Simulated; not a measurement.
A plane-wave DFT run (scalar-relativistic PAW potentials unless the input names others): input and command.

```yaml
crystal:
  lattice:
    - [1.9743213464, 1.1398749608, 8.176317945]
    - [-1.9743213464, 1.1398749608, 8.176317945]
    - [0.0, -2.2797499216, 8.176317945]
  atoms:
    - { symbol: In, position: [0.0011929034, 0.0011929034, 0.0011929034] }
    - { symbol: In, position: [0.1109978602, 0.1109978602, 0.1109978602] }
    - { symbol: Se, position: [0.6173495424, 0.6173495424, 0.6173495424] }
    - { symbol: Se, position: [0.8281596941, 0.8281596941, 0.8281596941] }
basis:
  ecutwfc: 420
kpoints:
  mp_grid: { grid: [1, 1, 1] }
hamiltonian:
  xc: pbesol
scf:
  occupations: { method: gaussian, width: 0.03 }
  max_iter: 80
output:
  forces: true
  eigenvalues: true
  stress: true
```

```bash
dft run input.yaml --threads 2 --pin off --max-ram 5120MiB --backend cpu --events-out ev --progress --plain --runs-dir out
```

Abridged log:
```
Basis set: ecut = 420 eV, 2187 PW (Γ), FFT grids on a1−a3, a2−a3, a3, exchange–correlation on 54×54×120 points (8 copies of the dense FFT grid, shifted against one another)
Bands: 35, of which v1, the nominal top of the filled ones, is band 29 counted from 1 (28 counted from 0)
Symmetry: 6 space group operations
k-points: 1
SCF iter   1: F=—  HF=-21890.142677 eV  |F-HF|=—  |Δ(HF+E_count)|=         —  Δρ=4.30e-2  dr2=4.02e0  ethr=1.77e-3  ⟨swp⟩=8.0  Hψ=158  notcnv=0
SCF iter   2: F=—  HF=-21889.256659 eV  |F-HF|=—  |Δ(HF+E_count)|=   8.86e-1  Δρ=1.94e-2  dr2=4.01e-1  ethr=1.77e-3  ⟨swp⟩=3.0  Hψ=60  notcnv=0  defer=2
SCF iter   3: F=—  HF=-21889.201646 eV  |F-HF|=—  |Δ(HF+E_count)|=   5.50e-2  Δρ=7.52e-3  dr2=6.12e-2  ethr=6.91e-4  ⟨swp⟩=3.0  Hψ=75  notcnv=0  defer=2
SCF iter   4: F=—  HF=-21889.223417 eV  |F-HF|=—  |Δ(HF+E_count)|=   2.18e-2  Δρ=1.96e-3  dr2=5.12e-3  ethr=1.05e-4  ⟨swp⟩=3.0  Hψ=50  notcnv=0
automatic band count: iteration 4 solves 33 bands in place of 35: the levels show a gap, and the empty bands left out lie too high to hold charge; the band table lists the bands solved (type scf.n_extra_bands for more)
SCF iter   5: F=—  HF=-21889.228576 eV  |F-HF|=—  |Δ(HF+E_count)|=   5.16e-3  Δρ=4.80e-4  dr2=4.10e-4  ethr=8.83e-6  ⟨swp⟩=2.0  Hψ=64  notcnv=0
SCF iter   6: F=—  HF=-21889.228984 eV  |F-HF|=—  |Δ(HF+E_count)|=   4.09e-4  Δρ=1.69e-4  dr2=4.47e-5  ethr=7.06e-7  ⟨swp⟩=2.0  Hψ=63  notcnv=0
SCF iter   7: F=—  HF=-21889.229036 eV  |F-HF|=—  |Δ(HF+E_count)|=   5.11e-5  Δρ=6.17e-5  dr2=8.52e-6  ethr=7.71e-8  ⟨swp⟩=2.0  Hψ=61  notcnv=0
SCF iter   8: F=—  HF=-21889.229035 eV  |F-HF|=—  |Δ(HF+E_count)|=   4.69e-7  Δρ=2.33e-5  dr2=8.03e-7  ethr=1.47e-8  ⟨swp⟩=2.0  Hψ=62  notcnv=0
SCF iter   9: F=-21889.229036 eV  HF=-21889.229036 eV  |F-HF|=4.18e-8  |Δ(HF+E_count)|=   4.54e-7  Δρ=6.45e-6  dr2=6.56e-8  ethr=1.72e-10  ⟨swp⟩=7.0  Hψ=150  notcnv=0
SCF 1 converged in 9 iterations: F = -21889.229036 eV  dr2 = 6.56e-8
SCF converged after 9 iterations
Free energy (F): -21889.229036 eV
Harris-Foulkes:  -21889.229036 eV  (|F-HF|=4.18e-8)
Internal energy: -21889.229036 eV  (E = F + TS)
E sigma→0 (E₀):  -21889.229036 eV
Fermi energy:    8.856361 eV
--- Forces (eV/Å), atoms counted from 1 ---
  atom   1  In     0.00000000     0.00000000     0.39680778
  atom   2  In     0.00000000     0.00000000    -0.41728286
  atom   3  Se     0.00000000     0.00000000    -3.52030120
  atom   4  Se     0.00000000     0.00000000     3.54080555
--- Stress (GPa, compression-positive) ---
       26.040310       0.000000       0.000000
        0.000000      26.040310       0.000000
        0.000000       0.000000      22.942424
  P = ⅓ Tr σ = 25.0077 GPa (250.077 kbar)
```

**Question.** What is wrong with this input?

**Answer.** The fault is one k-point for a small cell (kpoints.mp_grid.grid: [12, 12, 12] → [1, 1, 1], the first being the value of the sound run). Setting it back cures it. The run converged all the same, with an energy at zero smearing 3.0 eV/atom above the reference's, pressure 25.01 GPa, largest force 3.541 eV/Å, gap on the mesh 2.64 eV, so convergence alone doesn't show that an input is right. A reference run from the same start on usual settings converged with pressure 3.50 GPa, largest force 0.495 eV/Å, gap on the mesh 0.43 eV.

Time: 0.83 s on 2 threads of Intel(R) Xeon(R) Platinum 8259CL CPU @ 2.50GHz (Skylake/Cascade Lake), on a shared host, peak memory 0.37 GiB.